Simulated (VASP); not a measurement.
# HgSe (Fm-3m) in VASP: single point with PBE

Aim: the single point of HgSe with PBE.

Program: VASP 6.6.1. These are calculated values, not measurements. Logs are shortened: lines on timing, memory, paths and dates and some standing lists are left out, and cuts for length are marked.

### 1 The undisturbed crystal

It takes space group Fm-3m (No. 225, cubic). The conventional cell has a = 5.809 Å, b = 5.809 Å, c = 5.809 Å, α = 90.00°, β = 90.00°, γ = 90.00°. Hg (site symmetry m-3m) has 6 Se at 2.90 Å as nearest neighbours. Se (site symmetry m-3m) has 6 Hg at 2.90 Å as nearest neighbours.

Measurements of this composition are mostly on another form, of space group No. 216.

### 2 Single point, PBE (functional pbe, volume scaled by 1.04)

File INCAR:

```
  PREC = Accurate
  ENCUT = 520
  EDIFF = 1E-6
  ISMEAR = -1
  SIGMA = 0.03
  LREAL = F
  LASPH = T
  NELM = 100
  ALGO = Normal
  ISIF = 2
  LWAVE = F
  LCHARG = T
  GGA = PE
  LELF = T
  LVHAR = T
  NBANDS = 16
```

File KPOINTS:

```
regular mesh
0
Gamma
  10 10 10
```

File POSCAR:

```
HgSe
1.0
    0.0000000000      2.9428349622      2.9428349622
    2.9428349622      0.0000000000      2.9428349622
    2.9428349622      2.9428349622      0.0000000000
Hg Se
1 1
Direct
    0.0000000000      0.0000000000      0.0000000000
    0.5000000000      0.5000000000      0.5000000000
```

Potentials or basis: VASP PAW PBE potentials, release 64 (Hg, Se).

Launch:

```bash
$ cat potpaw_PBE.64/Hg/POTCAR potpaw_PBE.64/Se/POTCAR > POTCAR
$ mpirun -np 1 vasp_std > vasp.out
```

OUTCAR:

```text
PREC = Accurate
   ENCUT = 520
   EDIFF = 1E-6
   ISMEAR = -1
   LREAL = F
   LASPH = T
   NELM = 100
   ISIF = 2
   GGA = PE

 ion  position               nearest neighbor table
   1  0.000  0.000  0.000-   2 2.94   2 2.94   2 2.94   2 2.94   2 2.94   2 2.94
   2  0.500  0.500  0.500-   1 2.94   1 2.94   1 2.94   1 2.94   1 2.94   1 2.94

  LATTYP: Found a face centered cubic cell.
 ALAT       =     5.8856699244

  Lattice vectors:

 A1 = (   0.0000000000,   2.9428349622,   2.9428349622)
 A2 = (   2.9428349622,   0.0000000000,   2.9428349622)
 A3 = (   2.9428349622,   2.9428349622,   0.0000000000)

Analysis of symmetry for initial positions (statically):
=====================================================================
 Subroutine PRICEL returns:
 Original cell was already a primitive cell.

 Routine SETGRP: Setting up the symmetry group for a
 face centered cubic supercell.

 Subroutine GETGRP returns: Found 48 space group operations
 (whereof 48 operations were pure point group operations)
 out of a pool of 48 trial point group operations.

The static configuration has the point symmetry O_h .

Analysis of symmetry for dynamics (positions and initial velocities):
=====================================================================
 Subroutine PRICEL returns:
 Original cell was already a primitive cell.

 Routine SETGRP: Setting up the symmetry group for a
 face centered cubic supercell.

 Subroutine GETGRP returns: Found 48 space group operations
 (whereof 48 operations were pure point group operations)
 out of a pool of 48 trial point group operations.

The dynamic configuration has the point symmetry O_h .

 Subroutine INISYM returns: Found 48 space group operations
 (whereof 48 operations are pure point group operations),
 and found     1 'primitive' translations

----------------------------------------------------------------------------------------

                                     Primitive cell

  volume of cell :      50.9715

  direct lattice vectors                    reciprocal lattice vectors
     0.000000000  2.942834962  2.942834962    -0.169904193  0.169904193  0.169904193
     2.942834962  0.000000000  2.942834962     0.169904193 -0.169904193  0.169904193
     2.942834962  2.942834962  0.000000000     0.169904193  0.169904193 -0.169904193

  length of vectors
     4.161797115  4.161797115  4.161797115     0.294282695  0.294282695  0.294282695

  position of ions in fractional coordinates (direct lattice)
     0.000000000  0.000000000  0.000000000
     0.500000000  0.500000000  0.500000000

  ion indices of the primitive-cell ions
   primitive index   ion index
                 1           1
                 2           2

----------------------------------------------------------------------------------------

 KPOINTS: regular mesh

Automatic generation of k-mesh.
 Grid dimensions read from file:
 generate k-points for:   10   10   10

 Generating k-lattice:

  Cartesian coordinates                     Fractional coordinates (reciprocal lattice)
    -0.016990419  0.016990419  0.016990419     0.100000000  0.000000000  0.000000000
     0.016990419 -0.016990419  0.016990419     0.000000000  0.100000000  0.000000000
     0.016990419  0.016990419 -0.016990419     0.000000000  0.000000000  0.100000000

  Length of vectors
     0.029428270  0.029428270  0.029428270

  Shift w.r.t. Gamma in fractional coordinates (k-lattice)
     0.000000000  0.000000000  0.000000000

 Subroutine IBZKPT returns following result:
 ===========================================

 Found     47 irreducible k-points:

 Following reciprocal coordinates:
            Coordinates               Weight
  0.000000  0.000000  0.000000      1.000000
  0.100000  0.000000  0.000000      8.000000
  0.200000  0.000000  0.000000      8.000000
  0.300000  0.000000  0.000000      8.000000
  0.400000  0.000000  0.000000      8.000000
  0.500000  0.000000  0.000000      4.000000
[... 16 lines left out ...]
  0.300000  0.300000  0.000000      6.000000
  0.400000  0.300000  0.000000     24.000000
 [... further k-points ...]
   k-points           NKPTS =     47   k-points in BZ     NKDIM =     47   number of bands    NBANDS=     16
   number of dos      NEDOS =    301   number of ions     NIONS =      2
   total plane-waves  NPLWV =  32768
   dimension x,y,z NGX =    32 NGY =   32 NGZ =   32
   dimension x,y,z NGXF=    64 NGYF=   64 NGZF=   64
   ions per type =               1   1
   NGX,Y,Z   is equivalent  to a cutoff of  12.78, 12.78, 12.78 a.u.
   NGXF,Y,Z  is equivalent  to a cutoff of  25.57, 25.57, 25.57 a.u.
 SYSTEM =  unknown system
   PREC   = accura    normal or accurate (medium, high low for compatibility)
   ISTART =      0    job   : 0-new  1-cont  2-samecut
   ICHARG =      2    charge: 1-file 2-atom 10-const
   ISPIN  =      1    spin polarized calculation?
   LNONCOLLINEAR =      F non collinear calculations
   LSORBIT =      F    spin-orbit coupling
   LASPH  =      T    aspherical Exc in radial PAW
   ENCUT  =  520.0 eV  38.22 Ry    6.18 a.u.   7.74  7.74  7.74*2*pi/ulx,y,z
   NELM   =    100;   NELMIN=  2; NELMDL= -5     # of ELM steps
   EDIFF  = 0.1E-05   stopping-criterion for ELM
[... 8 lines left out ...]
   TEBEG  =    0.0;   TEEND  =   0.0 temperature during run
   PSTRESS=    0.0 pullay stress
   NELECT =      18.0000    total number of electrons
   NUPDOWN=      -1.0000    fix difference up-down
   EMIN   =  10.00;   EMAX   =-10.00  energy-range for DOS
   EFERMI =   0.00;   METHOD = LEGACY
   ISMEAR =    -1;   SIGMA  =   0.03  broadening in eV -4-tet -1-fermi 0-gaus
   EFERMI_NEDOS =   21; number of points for ismear=-14 and -15
   IALGO  =     38    algorithm
   IMIX   =      4    mixing-type and parameters
     AMIX     =   0.40;   BMIX     =  1.00
     AMIX_MAG =   1.60;   BMIX_MAG =  1.00
  volume/ion in A,a.u.               =      25.49       171.99
  Fermi-wavevector in a.u.,A,eV,Ry     =   1.157150  2.186697 18.218157  1.338997
  Thomas-Fermi vector in A             =   2.293764
   LORBIT       =      0    0 simple, 1 ext, 2 COOP (PROOUT), +10 PAW based schemes
   GGA     = PE    functional components
   LHFCALC =     F    Hartree Fock is set to
   AEXX    =    0.0000 exact exchange contribution
   IVDW    =     0    specifies the selected vdW correction
   LEPSILON=     F    determine dielectric tensor
   LRPA    =     F    only Hartree local field effects (RPA)
 non-spin polarized calculation
  energy-cutoff  :      520.00
  volume of cell :       50.97
 maximum number of plane-waves:      1390
   NGX = 15   NGY = 15   NGZ = 15

 number of electron      17.9999998 magnetization

 Free energy of the ion-electron system (eV)
  ---------------------------------------------------
  ext. energy  EPLUGINS =         0.00000000
  ---------------------------------------------------
  free energy    TOTEN  =        -3.75482545 eV

  energy without entropy =       -3.75096620  energy(sigma->0) =       -3.75289583

 E-fermi :   2.1440     XC(G=0):  -9.8389

 val. band max:        2.1014456724   @ k =   0.4000   0.3000   0.0000
 cond. band min:       2.1515228175   @ k =  -0.4000   0.4000   0.0000
 fundamental gap:      0.0500771451
 Fermi energy:         2.1440102188

 k-point     1 :       0.0000    0.0000    0.0000
  band No.  band energies     occupation
      1     -10.8517      2.00000
      2      -4.0048      2.00000
      3      -4.0048      2.00000
      4      -3.9838      2.00000
      5      -3.9838      2.00000
      6      -3.9838      2.00000
[... 8 lines left out ...]
     15      11.6127      0.00000
     16      11.6127      0.00000

 k-point     2 :       0.1000    0.0000    0.0000
  band No.  band energies     occupation
      1     -10.7853      2.00000
      2      -4.0461      2.00000
      3      -4.0461      2.00000
      4      -3.9980      2.00000
      5      -3.9660      2.00000
      6      -3.9660      2.00000
[... 8 lines left out ...]
     15      11.7728      0.00000
     16      11.7728      0.00000

 k-point     3 :       0.2000    0.0000    0.0000
  band No.  band energies     occupation
      1     -10.6012      2.00000
      2      -4.1544      2.00000
      3      -4.1544      2.00000
      4      -4.0568      2.00000
      5      -3.9134      2.00000
      6      -3.9134      2.00000
[... 8 lines left out ...]
     15      12.2456      0.00000
     16      12.2456      0.00000

 k-point     4 :       0.3000    0.0000    0.0000
  band No.  band energies     occupation
      1     -10.3484      2.00000
      2      -4.2800      2.00000
      3      -4.2800      2.00000
      4      -4.2044      2.00000
      5      -3.8467      2.00000
      6      -3.8467      2.00000
[... 8 lines left out ...]
     15      13.0073      0.00000
     16      13.0073      0.00000

 k-point     5 :       0.4000    0.0000    0.0000
  band No.  band energies     occupation
      1     -10.1167      2.00000
      2      -4.4274      2.00000
      3      -4.3759      2.00000
      4      -4.3759      2.00000
      5      -3.7917      2.00000
      6      -3.7917      2.00000
[... 8 lines left out ...]
     15      13.9509      0.00000
     16      13.9509      0.00000

 k-point     6 :       0.5000    0.0000    0.0000
  band No.  band energies     occupation
      1     -10.0199      2.00000
      2      -4.5444      2.00000
      3      -4.4113      2.00000
      4      -4.4113      2.00000
      5      -3.7703      2.00000
      6      -3.7703      2.00000
[... 8 lines left out ...]
     15      14.5420      0.00000
     16      14.5420      0.00000

 k-point     7 :       0.1000    0.1000    0.0000
  band No.  band energies     occupation
      1     -10.7652      2.00000
      2      -4.1058      2.00000
      3      -3.9997      2.00000
      4      -3.9938      2.00000
      5      -3.9676      2.00000
      6      -3.9676      2.00000
[... 8 lines left out ...]
     15      12.8281      0.00000
     16      12.8281      0.00000

 k-point     8 :       0.2000    0.1000    0.0000
  band No.  band energies     occupation
      1     -10.6261      2.00000
      2      -4.2149      2.00000
      3      -4.0494      2.00000
      4      -4.0272      2.00000
      5      -3.9385      2.00000
      6      -3.9108      2.00000
[... 8 lines left out ...]
     15      12.7975      0.00000
     16      13.1667      0.00000

 k-point     9 :       0.3000    0.1000    0.0000
  band No.  band energies     occupation
      1     -10.4040      2.00000
      2      -4.3291      2.00000
      3      -4.1641      2.00000
      4      -4.1019      2.00000
      5      -3.8872      2.00000
      6      -3.8393      2.00000
[... 8 lines left out ...]
     15      12.9794      0.00000
     16      13.6647      0.00000
[... 172 lines left out ...]
 k-point    19 :       0.5000    0.2000    0.0000
  band No.  band energies     occupation
      1     -10.0573      2.00000
      2      -4.2650      2.00000
      3      -4.2518      2.00000
      4      -4.1943      2.00000
      5      -3.7879      2.00000
      6      -3.7506      2.00000
[... 8 lines left out ...]
     15      14.9273      0.00000
     16      15.2861      0.00000

 k-point    20 :      -0.4000    0.2000    0.0000
  band No.  band energies     occupation
      1     -10.0238      2.00000
      2      -4.3664      2.00000
      3      -4.3317      2.00000
      4      -4.1211      2.00000
      5      -3.7724      2.00000
      6      -3.7539      2.00000
[... 8 lines left out ...]
     15      13.7748      0.00000
     16      14.3831      0.00000

 k-point    21 :      -0.3000    0.2000    0.0000
  band No.  band energies     occupation
      1     -10.1197      2.00000
      2      -4.4030      2.00000
      3      -4.3569      2.00000
      4      -4.0646      2.00000
      5      -3.8216      2.00000
      6      -3.7519      2.00000
[... 8 lines left out ...]
     15      13.9042      0.00000
     16      14.8002      0.00000

 k-point    22 :      -0.2000    0.2000    0.0000
  band No.  band energies     occupation
      1     -10.2975      2.00000
      2      -4.3307      2.00000
      3      -4.3259      2.00000
      4      -4.0480      2.00000
      5      -3.8738      2.00000
      6      -3.7909      2.00000
[... 8 lines left out ...]
     15      13.6988      0.00000
     16      14.6690      0.00000

 k-point    23 :       0.3000    0.3000    0.0000
  band No.  band energies     occupation
      1     -10.3116      2.00000
      2      -4.2524      2.00000
      3      -4.0922      2.00000
      4      -3.9287      2.00000
      5      -3.8282      2.00000
      6      -3.8282      2.00000
[... 8 lines left out ...]
     15      15.3589      0.00000
     16      16.1033      0.00000

 k-point    24 :       0.4000    0.3000    0.0000
  band No.  band energies     occupation
      1     -10.1973      2.00000
      2      -4.1129      2.00000
      3      -4.0966      2.00000
      4      -3.9791      2.00000
      5      -3.7768      2.00000
      6      -3.7611      2.00000
[... 8 lines left out ...]
     15      15.8099      0.00000
     16      16.0568      0.00000

 [... further k-points ...]

------------------------ aborting loop because EDIFF is reached ----------------------------------------

  FORCE on cell =-STRESS in cart. coord.  units (eV):
  Direction    XX          YY          ZZ          XY          YZ          ZX
  --------------------------------------------------------------------------------------
  -------------------------------------------------------------------------------------
  Total       -0.7114682     -0.7114682     -0.7114682      0.0000000     -0.0000000      0.0000000
  in kB      -22.3634277    -22.3634277    -22.3634277      0.0000000     -0.0000000      0.0000000
  external PRESSURE =     -22.3634277 kB  Pullay stress =       0.0000000 kB

 VOLUME and BASIS-vectors are now :
 -----------------------------------------------------------------------------
  energy-cutoff  :      520.00
  volume of cell :       50.97
      direct lattice vectors                 reciprocal lattice vectors
     0.000000000  2.942834962  2.942834962    -0.169904193  0.169904193  0.169904193
     2.942834962  0.000000000  2.942834962     0.169904193 -0.169904193  0.169904193
     2.942834962  2.942834962  0.000000000     0.169904193  0.169904193 -0.169904193

 POSITION                                       TOTAL-FORCE (eV/Angst)
 -----------------------------------------------------------------------------------
      0.00000      0.00000      0.00000         0.000000      0.000000      0.000000
      2.94283      2.94283      2.94283        -0.000000     -0.000000     -0.000000
 -----------------------------------------------------------------------------------
    total drift:                                0.000000     -0.000000     -0.000000

  FREE ENERGIE OF THE ION-ELECTRON SYSTEM (eV)
  ---------------------------------------------------
  free  energy   TOTEN  =        -3.7548254515 eV

  energy  without entropy=       -3.7509662045  energy(sigma->0) =       -3.75289583
```

Wall time 12 s (1 thread of Intel Xeon 6975P-C (Granite Rapids), shared host); peak memory 0.2 GiB.

What came out:

* Free energy: -3.7548 eV
* Pressure: -2.2 GPa
* Band gap on the k mesh: none (metal or under the smearing width)
